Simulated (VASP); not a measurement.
The system is ZnCdSe2.

```xyz
4
Lattice="4.1505 0.0000 0.0000 0.0000 4.1505 0.0000 0.0000 0.0000 5.9620" Properties=species:S:1:pos:R:3 pbc="T T T"
Cd    0.0000    0.0000    0.0000
Se    2.0752    0.0000    1.6331
Se    0.0000    2.0752    4.3289
Zn    2.0752    2.0752    2.9810
```

The cell comes from a database or a generator and needn't be the stable form of this composition.

Base run:

```yaml
Program: VASP 6.6.1
Functional: revPBE
Potentials_or_basis: VASP PAW PBE potentials, release 64 (Cd, Se, Zn)
Cutoff: 520 eV
k_mesh: 5 × 5 × 4
Occupations: fermi-dirac, width 0.05 eV
Spin: no spin polarisation
```

Its results: band gap on the k mesh 0.91 eV, direct; pressure 3.5 GPa; largest force 0.014 eV/Å.

Q: After a change of settings the same cell gave: band gap on the k mesh 0.77 eV, direct; pressure 1.9 GPa; largest force 0.013 eV/Å. Which change was it?
A. functional from revPBE to LDA; potentials or basis from VASP PAW PBE potentials, release 64 (Cd, Se, Zn) to VASP PAW LDA potentials, release 64 (Cd, Se, Zn)
B. functional from revPBE to AM05
C. functional from revPBE to PW91
D. functional from revPBE to SCAN

A: C.

PW91 binds more tightly than revPBE, so the same cell stands under less pressure.

Caveats: the PAW data sets were made with another functional, which shifts forces and pressure a little.

Timing: 12 timed runs behind this (inputs of 4 atoms) needed 2 to 9.2 min of wall time each (median 2.3 min), on one MPI rank of AMD EPYC 9R45 (Zen 5). For example: LDA band structure, 2 min; revPBE band structure, 2.2 min; PW91 band structure, 2.2 min; SCAN band structure, 9.2 min. The times give a sense of scale, and aren't a controlled comparison. The hosts were shared with other jobs, which can slow a run.
